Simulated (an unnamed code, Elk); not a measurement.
## Sn: Kohn–Sham core eigenvalues

```
CELL_PARAMETERS angstrom
-1.59075 1.59075 2.91565
1.59075 -1.59075 2.91565
1.59075 1.59075 -2.91565
ATOMIC_POSITIONS crystal
Sn 0.00000 0.00000 0.00000
```

The conventional cell has a = 3.182 Å, b = 3.182 Å, c = 5.831 Å, α = 90.00°, β = 90.00°, γ = 90.00°. Around Sn (atom 1) lie 4 Sn at 3.18 Å.

The cell is COD entry 1540069, as deposited and not checked against the literature; nothing was relaxed.

Computed with DFT, PBE, all-electron APW+lo, Dirac cores, scalar-relativistic bands in Elk 11.2.3 with local patches.

The runs use a Γ-centred 14×14×14 k mesh, Fermi–Dirac smearing of 0.0544 eV, R·Kmax = 8 on the mean sphere radius, lmax = 10, no spin polarisation; the unnamed code's LAPW agrees with Elk's plain run of this crystal in finding no gap (where the two part, Elk's levels and gaps are left out).

Levels are Kohn–Sham eigenvalues in eV below the Fermi level. Cores are solved by the Dirac equation on point nuclei, without Breit or QED terms; the bands are scalar-relativistic. These are initial-state values: measured binding energies are usually larger (except deep s levels of the heaviest atoms), while splittings and shifts carry over better.

Sn (sphere radius 2.60 bohr, 48.01 e inside): 1s 28991.6, 2s 4372.0, 2p1/2 4083.4, 2p3/2 3852.8, 3s 840.31, 3p1/2 723.13, 3p3/2 681.01, 3d3/2 473.97, 3d5/2 465.27, 4s 129.53

What are the spin–orbit splittings of the core shells of Sn?

2p 230.6 eV, 3p 42.1 eV, 3d 8.7 eV.

Shifts from these values (positive: deeper below the Fermi level) under changes of the run:

| change | Sn 1s (eV) | Sn 4s (eV) |
| --- | --- | --- |
| volume scaled by 0.9405 | 0.00 | +0.02 |
| volume scaled by 1.03 | 0.00 | 0.00 |
| volume scaled by 0.97 | 0.00 | +0.01 |
| functional LDA | ? | -0.48 |
| functional AM05 | -31.81 | ? |
| volume scaled by 1.06 | +0.01 | -0.01 |
| volume scaled by 0.94 | 0.00 | +0.02 |
| volume scaled by 0.98 | 0.00 | +0.01 |
| volume scaled by 1.01 | 0.00 | 0.00 |
| volume scaled by 1.04 | +0.01 | 0.00 |
| volume scaled by 0.96 | 0.00 | +0.01 |
| volume scaled by 0.99 | 0.00 | 0.00 |
| volume scaled by 1.02 | 0.00 | 0.00 |

Give the missing entry: row "functional AM05", column "Sn 4s (eV)".

-0.31.

Fill in "Sn 1s (eV)" for the row "functional LDA".

-34.27.

Wall time of the runs: unnamed code, 33 s. They ran on one thread of Arm Neoverse N1 (where recorded). Each time covers all that its run computed. Some hosts were shared with other jobs. The unnamed code was a development build.
